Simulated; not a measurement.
## Calculated gradients around a point defect for CaF2 with La replacing Ca

Defect: La replacing Ca, cell charge +1, 24 atoms; a supercell of CaF2 (fluorite type, Fm-3m) built from a measured structure from the Crystallography Open Database (COD), with all atoms left at the host's positions.

Space group Fm-3m (No. 225); a = 10.9240 Å.

```
site  Wyckoff  site symmetry       x       y       z
  La       4a           m-3m  0.0000  0.0000  0.0000
 Ca2      24d           m.mm  0.2500  0.2500  0.0000
 Ca8       4b           m-3m  0.5000  0.5000  0.5000
  F9      32f            .3m  0.1250  0.1250  0.1250
 F12      32f            .3m  0.6250  0.3750  0.3750
```

One atom of each set is listed; the run and its k-mesh use a cell of 24 atoms with edges of 7.72, 7.72, 7.72 Å.

Level of theory: DFT, PBE, plane waves and PAW, scalar-relativistic, 420 eV cutoff, Γ-centred 3×3×3 k-points, Fermi–Dirac smearing 0.01 eV, cell charge +1.

V_zz is the principal component of the electric field gradient with the largest magnitude, η = (V_xx − V_yy)/V_zz and C_Q = eQV_zz/h.

Moments used: Q(139La) = 206.0 mb; Q(43Ca) = -40.80 mb. A dash for C_Q marks nuclei without such a moment.

Question: List the sites by distance from the defect with their parameters.

Answer: The run is not spin-polarised.

| site | atoms alike | distance (Å) | to the next image (Å) | V_zz (10²¹ V/m²) | η | C_Q (MHz) |
| --- | --- | --- | --- | --- | --- | --- |
| La | 1 | 0.00 | 7.72 | 0.00 | – | 0 |
| F9 | 8 | 2.37 | 5.95 | -0.058 | 0.00 | – |
| Ca2 | 6 | 3.86 | 3.86 | 0.84 | 0.68 | -0.828 |
| F12 | 8 | 4.53 | 4.53 | -0.20 | 0.00 | – |
| Ca8 | 1 | 5.46 | 5.46 | 0.00 | – | 0 |

In the pure host every site is cubic and has no gradient, so all of these come from the defect and its images.

The impurity has 8 F at 2.37 Å.

The defect repeats with the cell of 24 atoms, so it feels its images. Ca2, F12 and Ca8 lie about as near to a second image as to the first, so V_zz and η there (zeros too) aren't those beside a lone defect. A uniform background compensates the cell's charge. Without spin–orbit coupling (the program notes it for La) the gradients can shift by some per cent, and by up to a factor of two, as the program warns. The cell keeps the host's lattice, and with the defect in it the PBE pressure is 7 GPa (in a charged cell this depends on the convention for the mean potential). The neighbours have not yet relaxed around the defect (largest force 0.27 eV/Å), so a real crystal will differ.

Hardware: 1 thread of Arm Neoverse V1 (aarch64; 8 cores open to the job, memory cap 3.0 GiB, no GPU), a shared host with a load of 1.6 a core. Wall time 26 s, CPU time 26 s, peak memory 0.71 GiB.
